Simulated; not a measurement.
**NbAs2**

Level of theory: DFT, r²SCAN, scalar-relativistic, no spin polarisation; plane waves to 500 eV with PAW datasets, 10×10×4 k-mesh, Gaussian smearing of 0.05 eV. The datasets are the program's generated set soft_2.

```xyz
6
Lattice="4.6860 -1.7087 -0.0087 4.6860 1.7087 -0.0087 -3.8452 0.0000 6.8330" Properties=species:S:1:pos:R:3 pbc="T T T"
Nb    0.7186    0.0000    1.3401
Nb    4.8082    0.0000    5.4755
As    3.3939    0.0000    0.7104
As    2.1329    0.0000    6.1052
As    6.2417    0.0000    3.2059
As   -0.7150    0.0000    3.6097
```

The chain of runs began from a measured cell (COD), expanded in volume.

Cell and atoms are those of this level's equilibrium.

The cell has space group C2/m (read at 0.01 Å). In it the stress is 0.01, 0.00, 0.02, 0.00, 0.00, 0.00 GPa and the largest force component 0.006 eV/Å. Each change below starts from this cell, without further relaxation. Stress is in GPa, positive in compression, in the order xx, yy, zz, yz, xz, xy; energies are counted from the cell above and are free energies with the smearing's entropy, which match forces and stress in a metal.

Task: One atom was moved along a Cartesian axis, and these forces appeared. Which atom, and about how far?
```
atom  Fx (eV/Å)     Fy      Fz
 Nb1      0.023  0.000   0.096
 Nb2     -0.025  0.000   0.083
 As3      0.005  0.000   0.022
 As4      0.000  0.000   0.011
 As5     -0.010  0.000  -0.231
 As6      0.007  0.000   0.018
```

Result: Atom 5 (As) is moved by 0.02 Å along z; the energy changes by 2.3 meV per cell.

Task: What stress follows from an engineering strain of 2 % in yz, atoms carried along?

Result: 0.04, 0.10, 0.14, -2.61, 0.01, -0.38 GPa; the energy changes by 17.8 meV per cell.
```tsv
atom	Fx (eV/Å)	Fy	Fz
Nb1	-0.003	-0.007	0.004
Nb2	0.003	0.007	-0.004
As3	-0.009	-0.052	0.011
As4	0.009	0.052	-0.011
As5	0.010	-0.071	0.006
As6	-0.010	0.071	-0.006
```
The change of the stress over the strain gives a clamped-atom stiffness of about 130 GPa for this component.
In a harmonic crystal the energy would rise by V(½Cε² − σ₀ε), with σ₀ the stress of the unstrained cell, = 17.8 meV, which matches.

Task: All atoms and the cell are disturbed at random:
```
CELL_PARAMETERS angstrom
4.73381 -1.68711 0.00070
4.74628 1.72119 0.02511
-3.85825 0.03478 6.71344
ATOMIC_POSITIONS crystal
Nb 0.16300 0.15176 0.19474
Nb 0.85365 0.83426 0.80535
As 0.40172 0.40817 0.11156
As 0.59108 0.59789 0.89015
As 0.85518 0.85748 0.46918
As 0.13537 0.15045 0.52903
```
Give the energy change, the stress and the forces.

Result: 85.7 meV per cell; stress -2.68, 1.02, 3.56, -1.96, -0.60, -0.87 GPa.
```tsv
atom	Fx (eV/Å)	Fy	Fz
Nb1	-0.250	0.316	0.007
Nb2	-0.106	0.566	-0.072
As3	0.425	-0.245	-0.199
As4	-0.141	-0.234	0.087
As5	0.417	-0.190	0.188
As6	-0.346	-0.213	-0.010
```

Timing: 4 timed runs behind this (r2SCAN single point; inputs of 6 atoms) needed 33 s to 1.7 min of wall time each, on 4 threads of Arm Neoverse V1. Launch command: `dft run input.yaml --threads 4 --pin off --max-ram 7168MiB --backend cpu --events-out ev --progress --plain --runs-dir out`. The hosts were shared with other jobs. The program was a development build.
